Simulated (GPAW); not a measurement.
Here is a GPAW 26.7.0 calculation.

File run.py:

```python
import numpy as np
from ase import Atoms
from ase.dft.bandgap import bandgap
from ase.io import write
from gpaw import GPAW, PW
from gpaw.response.df import DielectricFunction

atoms = Atoms(['Si', 'C'],
              cell=[[0.0, 2.179, 2.179],
                    [2.179, 0.0, 2.179],
                    [2.179, 2.179, 0.0]],
              scaled_positions=[[0.0, 0.0, 0.0],
                                [0.75, 0.75, 0.75]],
              pbc=True)

calc = GPAW(mode=PW(600),
            xc='LDA',
            kpts={'size': (8, 8, 8), 'gamma': True},
            occupations={'name': 'fermi-dirac', 'width': 0.001},
            nbands=11,
            convergence={'density': 1e-06},
            maxiter=150,
            txt='gpaw.txt')
atoms.calc = calc
energy = atoms.get_potential_energy()
calc.write('gs.gpw')
write('result.traj', atoms)
print(f'Energy: {energy:.6f} eV')
print('Fermi level:', round(calc.get_fermi_level(), 4), 'eV')
print(f'Gap: {bandgap(calc)[0]:.4f} eV, direct: {bandgap(calc, direct=True)[0]:.4f} eV')

for size in [(19, 19, 19), (26, 26, 26)]:
    name = 'x'.join(str(n) for n in size)
    dense = calc.fixed_density(kpts={'size': size, 'gamma': True},
                               nbands=30, convergence={'bands': 24, 'eigenstates': 1e-7},
                               update_fermi_level=True, txt=f'dense-{name}.txt')
    dense.write(f'{name}.gpw', mode='all')
    df = DielectricFunction(f'{name}.gpw', frequencies=np.array([0.0]), hilbert=False, eta=0.001,
                            ecut=80, nbands=24, intraband=False, txt=f'df-{name}.txt')
    for xc in ['RPA', 'LR0.3', 'ALDA']:
        for direction in ['x', 'y', 'z', [0, 1, 1], [1, 0, 1], [1, 1, 0]]:
            e0, e = df.get_macroscopic_dielectric_constant(xc=xc, direction=direction)
            print(f'{name} {xc} {direction}: {e0:.4f} without, {e:.4f} with local fields')
```

Potentials or basis: the program's PAW data sets (release 1.2.1) made for this functional, pw.

The run is started by

```console
$ OMP_NUM_THREADS=1 python run.py
```

Problem. Predict the electronic dielectric tensor (diagonal).

Solution. 6.73.

Problem. Predict the band gap on the k mesh.

Solution. 1.31 eV, indirect (least direct gap 4.51 eV).

Electronic dielectric tensor:
```
6.73 0.00 0.00
0.00 6.73 0.00
0.00 0.00 6.73
```

Caveat: the long-wavelength limit can be off by a per cent or two.

**Measured values to compare with.**

From “Insight into the structural, elastic and electronic properties of a new orthorhombic 6O-SiC polytype”, 2020, pmc:7200658, for a bulk crystal of SiC: band gap 2.4 eV (indirect).

From “Infrared properties of SiC particles”, 1999, arxiv:astro-ph/9903031, for a bulk crystal of SiC: high-frequency dielectric constant 6.49.

Measured gap of SiC: 2.4 eV (indirect; quoted in “Insight into the structural, elastic and electronic properties of a new orthorhombic 6O-SiC polytype”, 2020, pmc:7200658). This calculation gives 1.31 eV (-1.09 eV). The value is that of LDA on a finite k mesh, which can miss the band edges, without temperature or zero-point motion. Semilocal functionals fall short of measured gaps as a rule. A measured high-frequency dielectric constant of SiC is 6.49 (quoted in “Infrared properties of SiC particles”, 1999, arxiv:astro-ph/9903031); the calculated 6.73 misses it by +3.7 %.

Cost: the GPAW run behind this (2 atoms in its input) needed 5.2 min of wall time on one thread of Arm Neoverse V1. The host was shared with other jobs, which can slow a run.
